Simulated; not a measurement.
# ZrRu2: do energies and stresses tell the same story?

Level of theory: DFT PBE, scalar-relativistic, plane waves, PAW.

Plane waves to 420 eV, a k mesh through Γ of 9×9×4 on the computed 12-atom cell and Gaussian smearing (0.10 eV); no spin polarisation.

Relaxed cell: P6_3/mmc, a = 5.173 Å, b = 5.173 Å, c = 8.585 Å, α = 90.00°, β = 90.00°, γ = 120.00°, 12 atoms in the primitive cell. Whether it is the stable form of this composition wasn't checked.

Energies at zero smearing and pressures from the stress tensor, at volumes with shape and atoms relaxed:
```json
{"V (Å³/atom)": "14.588", "E − E(first) (meV/atom)": "0.00", "P (GPa)": "36.99"}
{"V (Å³/atom)": "15.085", "E − E(first) (meV/atom)": "-96.21", "P (GPa)": "25.37"}
{"V (Å³/atom)": "15.582", "E − E(first) (meV/atom)": "-159.16", "P (GPa)": "15.51"}
{"V (Å³/atom)": "16.080", "E − E(first) (meV/atom)": "-193.83", "P (GPa)": "7.12"}
{"V (Å³/atom)": "16.577", "E − E(first) (meV/atom)": "-204.49", "P (GPa)": "0.00"}
{"V (Å³/atom)": "17.074", "E − E(first) (meV/atom)": "-194.77", "P (GPa)": "-6.03"}
{"V (Å³/atom)": "17.571", "E − E(first) (meV/atom)": "-167.78", "P (GPa)": "-11.15"}
{"V (Å³/atom)": "18.235", "E − E(first) (meV/atom)": "-109.47", "P (GPa)": "-16.75"}
```

Check P = −dE/dV between neighbouring volumes, and get the bulk modulus from the pressures alone.

With 1 eV/Å³ = 160.2 GPa:
```json
{"middle V (Å³/atom)": "14.836", "−ΔE/ΔV (GPa)": "30.997", "mean P (GPa)": "31.182"}
{"middle V (Å³/atom)": "15.334", "−ΔE/ΔV (GPa)": "20.278", "mean P (GPa)": "20.440"}
{"middle V (Å³/atom)": "15.831", "−ΔE/ΔV (GPa)": "11.170", "mean P (GPa)": "11.315"}
{"middle V (Å³/atom)": "16.328", "−ΔE/ΔV (GPa)": "3.435", "mean P (GPa)": "3.564"}
{"middle V (Å³/atom)": "16.826", "−ΔE/ΔV (GPa)": "-3.131", "mean P (GPa)": "-3.015"}
{"middle V (Å³/atom)": "17.323", "−ΔE/ΔV (GPa)": "-8.695", "mean P (GPa)": "-8.592"}
{"middle V (Å³/atom)": "17.903", "−ΔE/ΔV (GPa)": "-14.090", "mean P (GPa)": "-13.952"}
```

The two differ by 0.18 GPa at most. The mean of two end pressures misses the average over a step by about ΔV² P″/12, up to 0.16 GPa here; with that taken off 0.03 GPa remains. The stress is the derivative of the free energy, not of the energy at zero smearing, and with free energies 0.00 GPa remains. Around V = 16.577 Å³/atom, the two neighbours give B = −V ΔP/ΔV = 16.577 × 13.16 / 0.995 = 219.3 GPa, against B0 = 218.0 GPa from the Birch–Murnaghan fit of the energies.

Wall time of the runs with 12 atoms in the input, where recorded: PBE cell relaxation, 1.9 min; PBE single point, 2 min; PBE fixed-volume relaxation (7 runs), 1.9 to 2.3 min each. They ran on 2 threads (processor not recorded). Launch command: `dft run input.yaml --threads 2 --pin off --max-ram 5120MiB --backend cpu --events-out ev --progress --plain --runs-dir out`. The times give a sense of scale, and aren't a controlled comparison. The program was a development build.
